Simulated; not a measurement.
Crystal: ZnAg.

```xyz
2
Lattice="3.1560 0.0000 0.0000 0.0000 3.1560 0.0000 0.0000 0.0000 3.1560" Properties=species:S:1:pos:R:3 pbc="T T T"
Ag    0.0000    0.0000    0.0000
Zn    1.5780    1.5780    1.5780
```

Base run:

```yaml
Program: an electronic-structure code
Functional: PBEsol
Potentials_or_basis: all-electron LAPW, scalar-relativistic
Cutoff: 261 eV
Density_cutoff: 1045 eV
Basis_error_allowed: 0.001 eV/atom
k_mesh: 8 × 8 × 8
Occupations: fermi-dirac, width 0.05 eV
Spin: no spin polarisation
```

Its results: pressure -3.6 GPa.

Q: The run is repeated on the same cell with these changes: functional from PBEsol to LDA. What comes out?

A: Pressure -7.9 GPa.

LDA binds more tightly than PBEsol, so the same cell stands under less pressure.

Not every run made on this cell is shown here.

Time and hardware: of two timed runs behind this, the shorter took 9.4 s of wall time and the longer 11 s, on one thread of AMD EPYC 7R13 (Zen 3) or Arm Neoverse V2. Shared hosts; development build.
